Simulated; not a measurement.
The cell is COD entry 1523583, as deposited and not checked against the literature; nothing was relaxed.

Below is the log of a run of the program.

```
Zr: projections on atomic orbitals take those of the free atom 1s2 2s2 2p6 3s2 3p6 3d10 4s2 4p6 4d2 5s2, of charge +0.00 (hamiltonian.pseudopotentials.projection_atoms)
Ir: projections on atomic orbitals take those of the free atom 1s2 2s2 2p6 3s2 3p6 3d10 4s2 4p6 4d10 4f14 5s2 5p6 5d7 6s2, of charge +0.00 (hamiltonian.pseudopotentials.projection_atoms)
LAPW: plane waves up to 8.289 Å⁻¹, error target 2.5e-4 eV per atom; small_component_spin mean_spin; Zr in spheres of 1.385 Å, 30 of its electrons in bands, Dirac shells []; Ir in spheres of 1.488 Å, 41 of its electrons in bands, Dirac shells []
Engine: dft
Pseudopotentials: kind: all_electron
Pseudopotential: Zr, LAPW, valence charge 30, Koelling and Harmon's equation, gaussian nucleus
Pseudopotential: Ir, LAPW, valence charge 41, Koelling and Harmon's equation, gaussian nucleus
Functional definition: PBE
  parameter kappa = 0.804
  parameter beta = 0.06672455060314922
  exchange = pbe_x(kappa = kappa, mu = beta*pi^2/3)
  correlation = pbe_c(beta = beta)
Crystal: 2 atoms, lattice volume = 36.528 Å³
Basis set: ecut = 261.77703245611946 eV, 365 PW (Γ), exchange–correlation at level 2
Bands: 43, of which v1, the nominal top of the filled ones, is band 36 counted from 1 (35 counted from 0)
Symmetry: 48 space group operations
Space group: Pm-3m (ITA 221), of the structure as read, at distance tolerance 3.3e-5 Å
k-points: 56 of 1000
Non-local potential: Zr, projectors of the file, none
Non-local potential: Ir, projectors of the file, none
Initial density: superposition of atomic densities (chi_scale 0.1, normalization cell, long waves kept (reshape's long-wave potential 0.00 eV rms))
Initial wavefunctions: plane waves of lowest kinetic energy (no species holds an atomic orbital)
Functional: x = pbe(κ = 0.804, μ = 0.2195149727645171), c = pbe(β = 0.06672455060314922)
iter 1 solved again at ethr=1.51e-3 eV; its pass at ethr=1.00e-1 eV (dr2=1.07e0 eV) is discarded
SCF iter   1: F=—  HF=-582955.030999 eV  |F-HF|=—  |Δ(HF+E_count)|=         —  Δρ=3.79e-2  dr2=1.07e0  ethr=1.51e-3  ⟨swp⟩=2.0  Hψ=14590  notcnv=0
preconditioner: auto → Kerker (q_TF=auto, 3.048 Å⁻¹)  [metal: Δε(μ)=0.011 eV  Ē_g=15.731 eV  σ=0.050 eV  W_gap=0.05  n_scr=18 (ndim 8)  ℏωp=26.8 eV  f_vac=0.000  D(μ)=2.21/eV (n_scr^D=26)]
iter 2 solved again at ethr=5.01e-5 eV; its pass at ethr=1.51e-3 eV (dr2=3.56e-2 eV) is discarded
SCF iter   2: F=—  HF=-582954.738682 eV  |F-HF|=—  |Δ(HF+E_count)|=   2.92e-1  Δρ=1.24e-2  dr2=3.56e-2  ethr=5.01e-5  ⟨swp⟩=2.0  Hψ=12134  notcnv=0
SCF iter   3: F=—  HF=-582954.738724 eV  |F-HF|=—  |Δ(HF+E_count)|=   4.25e-5  Δρ=2.13e-2  dr2=3.71e-1  ethr=5.01e-5  ⟨swp⟩=2.0  Hψ=7525  notcnv=0
SCF iter   4: F=—  HF=-582954.677822 eV  |F-HF|=—  |Δ(HF+E_count)|=   6.09e-2  Δρ=1.08e-2  dr2=9.55e-2  ethr=5.01e-5  ⟨swp⟩=2.0  Hψ=6701  notcnv=0
SCF iter   5: F=—  HF=-582954.669342 eV  |F-HF|=—  |Δ(HF+E_count)|=         —  Δρ=2.48e-3  dr2=3.92e-3  ethr=5.01e-5  ⟨swp⟩=2.0  Hψ=6744  notcnv=0
the basis was enlarged: its passes take 677.0 KiB over the memory plan, 1 of 1 planned eigensolver slots
SCF iter   6: F=—  HF=-582954.667851 eV  |F-HF|=—  |Δ(HF+E_count)|=   1.49e-3  Δρ=9.74e-4  dr2=2.84e-4  ethr=5.52e-6  ⟨swp⟩=2.0  Hψ=7178  notcnv=0
SCF iter   7: F=—  HF=-582954.667875 eV  |F-HF|=—  |Δ(HF+E_count)|=   2.38e-5  Δρ=5.74e-4  dr2=1.83e-4  ethr=4.00e-7  ⟨swp⟩=2.0  Hψ=7177  notcnv=0
SCF iter   8: F=—  HF=-582954.667862 eV  |F-HF|=—  |Δ(HF+E_count)|=   1.25e-5  Δρ=2.73e-4  dr2=4.77e-5  ethr=2.58e-7  ⟨swp⟩=2.0  Hψ=7177  notcnv=0
SCF iter   9: F=—  HF=-582954.667855 eV  |F-HF|=—  |Δ(HF+E_count)|=   7.12e-6  Δρ=3.67e-5  dr2=4.33e-7  ethr=6.71e-8  ⟨swp⟩=2.0  Hψ=7177  notcnv=0
SCF iter  10: F=—  HF=-582954.667855 eV  |F-HF|=—  |Δ(HF+E_count)|=   1.28e-7  Δρ=1.76e-5  dr2=2.21e-7  ethr=6.10e-10  ⟨swp⟩=2.0  Hψ=7178  notcnv=0
SCF iter  11: F=-582954.667855 eV  HF=-582954.667855 eV  |F-HF|=9.78e-9  |Δ(HF+E_count)|=   4.88e-8  Δρ=3.53e-6  dr2=6.55e-9  ethr=3.11e-10  ⟨swp⟩=2.0  Hψ=7177  notcnv=0
SCF 1 converged in 11 iterations: F = -582954.667855 eV  dr2 = 6.55e-9
NSCF: frozen V_eff on 57 k-points
SCF converged after 11 iterations
Free energy (F): -582954.667855 eV
Harris-Foulkes:  -582954.667855 eV  (|F-HF|=9.78e-9)
Internal energy: -582954.650367 eV  (E = F + TS)
E sigma→0 (E₀):  -582954.659111 eV
Entropy (-TS):   -0.017488 eV (-8.744 meV/atom)
Fermi energy:    22.633396 eV
--- Per-component energies (eV) ---
  E_band       = -7187.100764
  E_kinetic    = 649975.313339
  E_xc         = -12586.364247
  E_electrostatic = -1220343.599459  (all electrons and nuclei)
  E_smearing   = -0.017488  (= −TS)
  E_closure    = 0.000000  (closes the sum)
  E_atoms      = -582936.554751  (free atoms, spherical and without spin; not in F)
  Σ components = -582954.667855   (vs F -582954.667855, Δ=0.00e0)
  Basis errors (estimates in eV, not in F): energy 5.8e-5 per atom: plane waves 4.8e-5 (2.5e-5 summed), levels above the bands 3.0e-90, relativity 1.1e-8, radial functions 9.9e-6, core shells 2.1e-8; eigenvalues (radial functions only) 1.0e-6; not estimated: angular momenta, meshes, grids; target (lapw.basis_error) 2.5e-4; muffin-tin radii Zr 1.385 Å, Ir 1.488 Å
--- Forces (eV/Å), atoms counted from 1 ---
  atom   1  Zr    -0.00000000     0.00000000     0.00000000
  atom   2  Ir    -0.00000000     0.00000000     0.00000000
  max |Σ_I F_I| component: 8.28e-30 eV/Å
--- Stress (GPa, compression-positive) ---
       -2.159576       0.000000       0.000000
        0.000000      -2.159576       0.000000
        0.000000       0.000000      -2.159576
  P = ⅓ Tr σ = -2.1596 GPa (-21.596 kbar)
--- Band table (eV; the first three rows and the last of 56) ---
  k-point 0: bands = ["-376.7628", "-289.6438", "-289.6438", "-289.6438", "-262.2988", "-262.2988", "-262.2748", "-262.2748", "-262.2748", "-146.8072", "-146.8072", "-146.8016", "-146.8016", "-146.8016", "-69.5638", "-33.9626", "-33.9626", "-33.9626", "-33.9496", "-33.9496", "-33.9496", "-33.9337", "-26.7846", "-26.4375", "-26.4375", "-26.4375", "-4.6366", "-4.6366", "-4.6366", "14.4643", "17.2929", "17.2929", "20.2300", "20.2300", "20.2300", "23.9037", "23.9037", "26.8057", "26.8057", "26.8057", "29.8269", "29.8269", "29.8269"]
  k-point 1: bands = ["-376.7628", "-289.6438", "-289.6438", "-289.6438", "-262.2988", "-262.2988", "-262.2748", "-262.2748", "-262.2748", "-146.8072", "-146.8072", "-146.8016", "-146.8016", "-146.8016", "-69.5637", "-33.9626", "-33.9626", "-33.9626", "-33.9496", "-33.9496", "-33.9496", "-33.9337", "-26.7941", "-26.4371", "-26.4371", "-26.4288", "-4.6786", "-4.6349", "-4.6349", "14.6662", "17.3832", "17.4413", "20.2071", "20.2071", "20.2833", "23.6809", "23.9775", "26.1155", "26.1155", "26.6773", "29.1528", "30.7360", "30.7360"]
  k-point 2: bands = ["-376.7628", "-289.6438", "-289.6438", "-289.6438", "-262.2988", "-262.2988", "-262.2748", "-262.2748", "-262.2748", "-146.8072", "-146.8072", "-146.8016", "-146.8016", "-146.8016", "-69.5635", "-33.9628", "-33.9626", "-33.9626", "-33.9496", "-33.9496", "-33.9496", "-33.9337", "-26.8173", "-26.4359", "-26.4359", "-26.4076", "-4.7871", "-4.6305", "-4.6305", "15.2431", "17.6452", "17.8365", "20.1560", "20.1560", "20.4311", "23.0913", "24.0864", "24.9869", "24.9869", "26.3392", "27.8628", "32.5207", "32.5207"]
  k-point 55: bands = ["-376.7628", "-289.6438", "-289.6438", "-289.6438", "-262.2988", "-262.2988", "-262.2748", "-262.2748", "-262.2748", "-146.8072", "-146.8072", "-146.8016", "-146.8016", "-146.8016", "-69.5607", "-33.9629", "-33.9629", "-33.9629", "-33.9494", "-33.9494", "-33.9494", "-33.9339", "-26.6901", "-26.4742", "-26.4742", "-26.4742", "-4.9598", "-4.9598", "-4.9598", "19.0718", "19.0718", "19.0718", "20.1775", "20.1775", "20.1775", "21.9869", "21.9869", "25.3657", "27.0926", "27.0926", "32.0191", "32.0191", "32.0191"]
--- Löwdin populations: 2 sites ---
  site symbol       q [e]
     0     Zr     39.8334
     1     Ir     76.9339
  spilling = 0.001989 (of n_electrons = 117.000000)
```

The cell and starting positions:

```
CELL_PARAMETERS angstrom
3.31800 0.00000 0.00000
0.00000 3.31800 0.00000
0.00000 0.00000 3.31800
ATOMIC_POSITIONS crystal
Zr 0.50000 0.50000 0.50000
Ir 0.00000 0.00000 0.00000
```

Parts of the input that the log doesn't repeat:

```yaml
  band_path:
    path:
      - [0.0, 0.0, 0.0]
      - [0.0, 0.5, 0.0]
      - [0.5, 0.5, 0.0]
      - [0.0, 0.0, 0.0]
      - [0.5, 0.5, 0.5]
      - [0.0, 0.5, 0.0]
      - [0.5, 0.5, 0.5]
      - [0.5, 0.5, 0.0]
    npoints: 8
output:
  forces: true
  stress: true
  eigenvalues: true
  populations: true
  dos: { projected: true, de: 0.2, e_range: [-14, 8] }
```

Question: Write the input that produced this log.

Answer: 
```yaml
crystal:
  lattice:
    - [3.318, 0.0, 0.0]
    - [0.0, 3.318, 0.0]
    - [0.0, 0.0, 3.318]
  atoms:
    - { symbol: Zr, position: [0.5, 0.5, 0.5] }
    - { symbol: Ir, position: [0.0, 0.0, 0.0] }
kpoints:
  mp_grid: { grid: [10, 10, 10] }
  band_path:
    path:
      - [0.0, 0.0, 0.0]
      - [0.0, 0.5, 0.0]
      - [0.5, 0.5, 0.0]
      - [0.0, 0.0, 0.0]
      - [0.5, 0.5, 0.5]
      - [0.0, 0.5, 0.0]
      - [0.5, 0.5, 0.5]
      - [0.5, 0.5, 0.0]
    npoints: 8
scf:
  occupations: { method: fermi_dirac, width: 0.05 }
hamiltonian:
  xc: pbe
  pseudopotentials: { kind: all_electron, lapw: { basis_error: 0.00025 } }
output:
  forces: true
  stress: true
  eigenvalues: true
  populations: true
  dos: { projected: true, de: 0.2, e_range: [-14, 8] }
```
This is the input that was run; digits and keys that the log doesn't show could differ in an equivalent one.

The run behind this (2 atoms in its input) needed 41 s of wall time on one thread (processor not recorded). The program was a development build.
